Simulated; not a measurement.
## Al3Cu2 (P-3m1) under several functionals

Plane-wave DFT with scalar-relativistic PAW potentials. The same structure was relaxed (cell and atoms, symmetry kept) in separate runs at each level. Whether it is the stable form of this composition wasn't checked. No spin polarisation.

| level | cutoff (eV) | k mesh | V (Å³/atom) | a (Å) | c (Å) | B0 (GPa) |
| --- | --- | --- | --- | --- | --- | --- |
| PBE+D3(BJ) | 420 | 12×12×8 | 14.341 | 4.081 | 4.970 | – |
| PBEsol | 420 | 12×12×8 | 14.496 | 4.099 | 4.982 | 113 |
| r2SCAN | 500 | 12×12×8 | 14.541 | 4.102 | 4.990 | 117 |
| PBE | 420 | 12×12×8 | 14.982 | 4.143 | 5.040 | 101 |

Question: Where does LDA (420 eV, k mesh 12×12×8) fall?

Answer: V (Å³/atom) 14.052, a (Å) 4.056, c (Å) 4.932. Its volume is the smallest of the set. The usual order of volumes, LDA < PBEsol < PBE, holds here (14.052, 14.496, 14.982 Å³/atom). As a rule LDA overbinds; PBEsol, built on the gradient expansion of slowly varying densities, lies between LDA and PBE; PBE's stronger gradient term for exchange weakens bonds. Adding D3 to PBE changes the volume by -4.3 %; the term is attractive, so it pulls cells in. In metals the pairwise form ignores screening by the conduction electrons and often pulls in too far. r2SCAN lies 2.9 % under PBE in volume. B0 goes from 112.7 to 100.9 GPa as the volume grows by 3.4 %; on one curve with B' = 4.8 the volume alone, B ∝ V^(−B'), would give 96.3 GPa, and the rest of the difference is the functional's own stiffness.

Time and hardware: 20 of the runs behind this (inputs of 5 atoms) took 23 s to 3.2 min of wall time each (median 50 s), on 1 to 2 threads of various AMD EPYC, Arm Neoverse and Intel Xeon processors (where recorded). Of these: PBEsol cell relaxation, 27 s on one thread; r2SCAN cell relaxation, 3.2 min on one thread. Each time covers all that its run computed. Some hosts were shared, so the times are rough. The program was a development build.
